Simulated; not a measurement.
Starting structure of a cell relaxation (symmetry kept):

```
Mo As
1.0
     4.57273   -1.66328    0.01541
     4.57273    1.66328    0.01541
    -3.80795    0.00000    6.76675
Mo As
2 4
Direct
  0.34686 0.34686 0.29880
  0.65314 0.65314 0.70120
  0.64646 0.64646 0.03251
  0.35354 0.35354 0.96749
  0.90262 0.90262 0.60636
  0.09738 0.09738 0.39364
```

Theory: DFT PBE+D3(BJ), scalar-relativistic, plane waves, PAW.

Cutoff 420 eV; k points 12×12×6 on the computed 6-atom cell (Γ-centred); Gaussian smearing, width 0.10 eV; no spin polarisation.

**Question.** What does it relax to?

**Answer.** The volume decreases by 0.66 Å³/atom to 16.53 Å³/atom, and the energy falls by 11.5 meV/atom. Final structure:
```yaml
crystal:
  lattice:
    - [4.51921, -1.63700, 0.01421]
    - [4.51921, 1.63700, 0.01421]
    - [-3.76490, 0.00000, 6.69249]
  atoms:
    - { symbol: Mo, position: [0.34629, 0.34629, 0.29872] }
    - { symbol: Mo, position: [0.65371, 0.65371, 0.70128] }
    - { symbol: As, position: [0.64517, 0.64517, 0.03162] }
    - { symbol: As, position: [0.35483, 0.35483, 0.96838] }
    - { symbol: As, position: [0.90206, 0.90206, 0.60787] }
    - { symbol: As, position: [0.09794, 0.09794, 0.39213] }
```

Cost: 1 run of about 7 core-minutes, on Arm Neoverse V2 (shared hosts).